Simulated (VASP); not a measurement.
# BN (P6_3mc) in VASP: what each kind of calculation asks of the basis and the mesh

VASP 6.6.1, PBE, PAW potentials N, B.

Each entry is the loosest tested value from which on all tighter ones lie within half of the tolerance of the tightest run of that material's series. Where several quantities are wanted, the most demanding one decides.

| Calculation | Wanted | Cutoff ENCUT (eV) | k mesh (largest spacing, 1/Å) |
|---|---|---|---|
| Molecular dynamics at constant energy | spread of the conserved energy within 0.5 meV/atom; rise of the mean potential energy above the start within 2 meV/atom; mean pressure within 0.5 GPa | 520 | – |
| Density of states | density of states by 0.5 eV bins within 4 % | 460 | 24 × 24 × 13 (0.12) |
| NMR shieldings | isotropic shielding within 0.5 ppm; span within 1 ppm | 800 | 10 × 10 × 6 (0.28) |
| Response to an epitaxial strain | D ln c / d ln a, c relaxed at each in-plane lattice within 0.03 d ln c / d ln a; biaxial modulus within 3 % | 450 | 6 × 6 × 3 (0.50) |

A dash: not varied, or not to be told from the series.

The highest cutoff, 800 eV, is asked for by: NMR shieldings; the lowest, 450 eV, is enough for: response to an epitaxial strain. The densest k mesh, 24 × 24 × 13 (0.12), belongs to: density of states.

Time and hardware: 4 timed runs behind this (PBE relaxation; inputs of 4 to 32 atoms) took 11 min to 1.8 h of wall time each, on 2 to 4 MPI ranks of various AMD EPYC and Intel Xeon processors. Launch command of the longest: `mpirun -np 4 vasp_std > vasp.out`. The hosts were shared with other jobs.
